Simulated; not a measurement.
Te2Pd (Merenskyite):

```
Te Pd
1.0
     4.03650    0.00000    0.00000
    -2.01825    3.49571    0.00000
     0.00000    0.00000    5.12620
Te Pd
2 1
Cartesian
  2.0183 1.1652 3.8446
  0.0000 2.3305 1.2815
  0.0000 0.0000 0.0000
```

| Quantity | Value |
| --- | --- |
| Program | unnamed code |
| Task | relaxation of cell and atoms |
| Functional | RPBE |
| Dispersion | D3(BJ) |
| Potentials or basis | built-in PAW |
| Cutoff | 420 eV (not typed: the program's choice for these potentials) |
| k mesh | 8 × 8 × 5 |
| Occupations | fermi-dirac, width 0.05 eV |
| Spin | no spin polarisation |

At the start: volume 24.11 Å³/atom.

**Question.** Where does the relaxation end?

**Answer.** It ends after 8 steps and the volume is 19.63 Å³/atom (-18.6 %); space group P-3m1 (No. 164, to 0.05 Å).

The path:
```tsv
step	energy change (eV)	largest force (eV/Å)	volume (Å³)
1	0.0000	0.5587	72.33
2	-0.7277	0.8170	63.77
3	-0.8678	1.1984	57.80
4	-0.9370	0.2869	59.53
5	-0.9438	0.1275	59.30
6	-0.9459	0.0049	58.89
7	-0.9460	0.0005	58.90
8	-0.9416	0.0004	58.90
```

Final structure:
```
CELL_PARAMETERS angstrom
3.87351 0.00000 0.00000
-1.93675 3.35456 0.00000
0.00000 0.00000 4.53289
ATOMIC_POSITIONS crystal
Te 0.66667 0.33333 0.71289
Te 0.33333 0.66667 0.28711
Pd 0.00000 0.00000 0.00000
```

Caveat: the volume moved by over 15 %; the plane-wave basis is chosen anew once the cell has moved, so the energies of steps on either side of that aren't comparable; the volume moved by -19 % from the deposited cell, more than functionals usually miss; pairwise dispersion overbinds metals, which lowers pressure and volume; the PAW data sets come from PBE, with cores solved anew for the run's functional, which leaves a small shift of forces and pressure.

The RPBE+D3(BJ) cell relaxation behind this (3 atoms in its input) took 72 s of wall time on 2 threads of Intel Xeon at 2.5 GHz (Skylake/Cascade Lake), with a peak memory of 0.44 GiB. Command: `dft run input.yaml --threads 2 --pin off --max-ram 5632MiB --backend cpu --events-out ev --progress --plain --runs-dir out`. The host was shared, and the program was a development build.
